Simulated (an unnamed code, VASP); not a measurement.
Given: the input of a run of VASP 6.6.1 on Cu2O (Cuprite).

INCAR

```
  PREC = Accurate
  ENCUT = 600
  EDIFF = 1E-6
  ISMEAR = -1
  SIGMA = 0.05
  LREAL = F
  LASPH = T
  NELM = 100
  ALGO = Fast
  ISIF = 3
  LWAVE = F
  LCHARG = F
  GGA = B5
  ALDAX = 1.0
  AGGAX = 1.0
  AGGAC = 1.0
  ALDAC = 0.0
  IVDW = 13
  VDW_S6 = 1.0
  VDW_S8 = 2.34076671
  VDW_A1 = 0.44488865
  VDW_A2 = 4.0933009
  IBRION = 2
  NSW = 60
  EDIFFG = -0.01
```

KPOINTS

```
regular mesh
0
Gamma
  6 6 6
```

POSCAR

```
Cu2O
1.0
    4.2600000000      0.0000000000      0.0000000000
    0.0000000000      4.2600000000      0.0000000000
    0.0000000000      0.0000000000      4.2600000000
Cu O
4 2
Direct
    0.7500000000      0.2500000000      0.7500000000
    0.7500000000      0.7500000000      0.2500000000
    0.2500000000      0.7500000000      0.7500000000
    0.2500000000      0.2500000000      0.2500000000
    0.5000000000      0.5000000000      0.5000000000
    0.0000000000      0.0000000000      0.0000000000
```

Potentials or basis: VASP PAW PBE potentials, release 64 (Cu, O).

Command:

```sh
$ cat potpaw_PBE.64/Cu/POTCAR potpaw_PBE.64/O/POTCAR > POTCAR
$ mpirun -np 1 vasp_std > vasp.out
```

Q: Translate it to the unnamed code. Potentials there: unnamed-code PAW.

A: As run (the cutoff follows the program's own potentials):

Contents of input.yaml:

```yaml
crystal:
  lattice:
    - [4.26, 0.0, 0.0]
    - [0.0, 4.26, 0.0]
    - [0.0, 0.0, 4.26]
  atoms:
    - { symbol: Cu, position: [0.75, 0.25, 0.75] }
    - { symbol: Cu, position: [0.75, 0.75, 0.25] }
    - { symbol: Cu, position: [0.25, 0.75, 0.75] }
    - { symbol: Cu, position: [0.25, 0.25, 0.25] }
    - { symbol: O, position: [0.5, 0.5, 0.5] }
    - { symbol: O, position: [0.0, 0.0, 0.0] }
hamiltonian:
  xc: blyp
  pseudopotentials: { kind: paw }
  dispersion: d4
kpoints:
  mp_grid: { grid: [6, 6, 6] }
scf:
  occupations: { method: fermi_dirac, width: 0.05 }
output:
  forces: true
  stress: true
relax:
  f_tol: 0.01
  max_steps: 40
  cell: { stress_tol: 0.05 }
```

Potentials or basis: unnamed-code PAW.

The run is started by

```sh
$ dft run input.yaml --threads 2 --pin off --max-ram 5632MiB --backend cpu --events-out ev --progress --plain --runs-dir out
```

Both were run:

|  | VASP | unnamed code | unnamed code less VASP |
| --- | --- | --- | --- |
| relaxed volume (Å³/atom) | 13.11 | 12.98 | -0.127 |
| relaxed cell length with the largest relative difference (Å) | 4.284 | 4.271 | -0.0139 |
| energy change over the relaxation (meV/atom) | -1 | 0 | +1.1 |

The two sets of potentials don't hold the same shells in valence.

Caveats: the PAW data sets were made with another functional, which shifts forces and pressure a little (VASP); the plane-wave basis is chosen anew once the cell has moved, so the energies of steps on either side of that aren't comparable (unnamed code); the pressure holds a Pulay correction of +0.5 GPa for the finite cutoff (unnamed code); the PAW data sets come from PBE, with cores solved anew for the run's functional, which leaves a small shift of forces and pressure (unnamed code). A k mesh can miss the band edges. Zero-point motion and thermal expansion aren't in these numbers.

Cost of the runs:

|  | VASP | unnamed code |
| --- | --- | --- |
| wall time | not given | 44 s |
| run on | 1 core | 2 threads |
| processor | Intel Xeon Platinum 8559C (Emerald Rapids) | Intel Xeon at 2.5 GHz (Skylake/Cascade Lake) |
| launch command | `mpirun -np 1 vasp_std > vasp.out` | `dft run input.yaml --threads 2 --pin off --max-ram 5632MiB --backend cpu --events-out ev --progress --plain --runs-dir out` |

Each run was timed once on a host shared with other jobs, which can slow it. The unnamed code's time covers its whole relaxation, of 4 steps. The unnamed code was a development build. These times show the scale of the cost.
